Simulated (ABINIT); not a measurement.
Here is an ABINIT 10.8.3 (patched build) calculation.

Contents of run.abi:

```
# Datasets: ground state, then fixed potential
ndtset 2

# Pseudopotentials
pp_dirpath "./"
pseudos "Zr.GGA_PBE-JTH.xml, S.GGA_PBE-JTH.xml"

# Structure
acell 3.7123106012 3.7123106012 3.7123106012 Angstrom
rprim
     0.0000000000     0.7071067812     0.7071067812
     0.7071067812     0.0000000000     0.7071067812
     0.7071067812     0.7071067812     0.0000000000
ntypat 2
znucl 40 16
natom 2
typat 1 2
xred
     0.0000000000     0.0000000000     0.0000000000
     0.5000000000     0.5000000000     0.5000000000

# Plane-wave basis
ecut 20.0
pawecutdg 40.0

# Exchange and correlation
ixc 27

# Bands and occupations
occopt 3
tsmear 0.00183747

# SCF cycle
nstep 100

# Output
iomode 3
prtwf 0
prteig 0
prtebands 0
enunit 1
prtden1 1
prtvha1 1
prtvclmb1 1
prtpot1 1

# Dataset 1
kptopt1 1
ngkpt1 9 9 9
nshiftk1 1
shiftk1 0.0 0.0 0.0
nband1 13
tolvrs1 1.0e-9

# Dataset 2: bands along G-X-W-K-G-L-U-W-L-K
iscf2 -2
getden2 1
nband2 19
nbdbuf2 4
tolwfr2 1.0e-11
kptopt2 -9
ndivsm2 6
prteig2 1
kptbounds2
     0.0000000000     0.0000000000     0.0000000000
     0.5000000000     0.0000000000     0.5000000000
     0.5000000000     0.2500000000     0.7500000000
     0.3750000000     0.3750000000     0.7500000000
     0.0000000000     0.0000000000     0.0000000000
     0.5000000000     0.5000000000     0.5000000000
     0.6250000000     0.2500000000     0.6250000000
     0.5000000000     0.2500000000     0.7500000000
     0.5000000000     0.5000000000     0.5000000000
     0.3750000000     0.3750000000     0.7500000000
```

Potentials or basis: JTH PAW PBE v2.0.

Command:

```sh
$ abinit run.abi > log 2>&1
```

Problem. Predict the band gap on the k mesh.

Solution. None (metal or under the smearing width).

Problem. Predict the pressure.

Solution. -2.5 GPa.

Levels at the corners of the path, in eV from the Fermi level:
```tsv
point	band 6	band 7	band 8	band 9	band 10	band 11	band 12	band 13
Γ	-3.59	-3.59	-3.59	-1.24	-1.24	-1.24	-0.64	-0.64
X	-6.25	-4.50	-4.50	-3.28	0.48	2.26	2.26	2.86
W	-6.08	-5.89	-5.89	0.06	0.06	1.83	2.26	2.27
K	-6.26	-6.11	-5.30	-1.37	1.72	1.90	2.40	2.45
Γ	-3.59	-3.59	-3.59	-1.24	-1.24	-1.24	-0.64	-0.64
L	-7.91	-5.95	-5.95	1.42	1.42	1.72	2.07	5.40
U	-6.26	-6.11	-5.30	-1.37	1.72	1.90	2.40	2.45
W	-6.08	-5.89	-5.89	0.06	0.06	1.83	2.26	2.27
L	-7.91	-5.95	-5.95	1.42	1.42	1.72	2.07	5.40
K	-6.26	-6.11	-5.30	-1.37	1.72	1.90	2.40	2.45
```

Caveat: the PAW data sets were made with another functional, which shifts forces and pressure a little.

The HCTH407 band structure behind this (2 atoms in its input) took 37 s of wall time on one thread of AMD EPYC 9R14 (Zen 4). The host was shared with other jobs, which can slow a run.
